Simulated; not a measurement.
Clean, relaxed (100) surface of Al, space group Fm-3m (No. 225) (top face towards +c; atoms held fixed, by place in the list: 1, 2):

```xyz
4
Lattice="2.8394 0.0000 0.0000 0.0000 2.8394 0.0000 0.0000 0.0000 23.0233" Properties=species:S:1:pos:R:3 pbc="T T T"
Al    1.4197    1.4197    8.5000
Al    0.0000    0.0000   10.5078
Al    1.4197    1.4197   12.5928
Al    0.0000    0.0000   14.6507
```

Theory: DFT PBEsol, scalar-relativistic, plane waves, PAW. Settings: cutoff 420 eV, Γ-centred mesh 10×10×1 on the computed 4-atom cell, Gaussian smearing of 0.10 eV; no spin polarisation. The cell repeats along c with a dipole correction in the vacuum.

The adsorption energy is E(slab + adsorbate) − E(slab) − E(free adsorbate, spin-polarised where open-shell). With the adsorbate the cell is lengthened along c to keep the vacuum.

Q: N (atom) is put at the hollow (over Al) at (0.50, 0.50) site, one adsorbate per 8.1 Å². What structure does it relax to?

A: E_ads = -7.09 eV. Contacts: N–Al 2.01 Å, N–Al 2.17 Å.

```xyz
5
Lattice="2.8394 0.0000 0.0000 0.0000 2.8394 0.0000 0.0000 0.0000 25.0233" Properties=species:S:1:pos:R:3 pbc="T T T"
Al    1.4197    1.4197    8.5000
Al    0.0000    0.0000   10.5078
Al    1.4197    1.4197   12.5616
Al    0.0000    0.0000   14.6591
N     1.4197    1.4197   14.7349
```

Each end is the local minimum or symmetric point that its start leads to. The slab is only 6.0 Å thick, so the energies aren't converged with thickness.

Spin polarisation was left out, and a magnetic state may lie lower.

Wall-clock times, where recorded: PBEsol cell relaxation, 1.8 s on 4 threads of Arm Neoverse V1; PBEsol single point, 35 s on one thread (processor not recorded); PBEsol relaxation (4 runs, 4 to 5 atoms), 26 to 87 s each on one thread of AMD EPYC 7R43 (Zen 3). This isn't a like-for-like benchmark. Some hosts were shared, so the times are rough. The program was a development build.
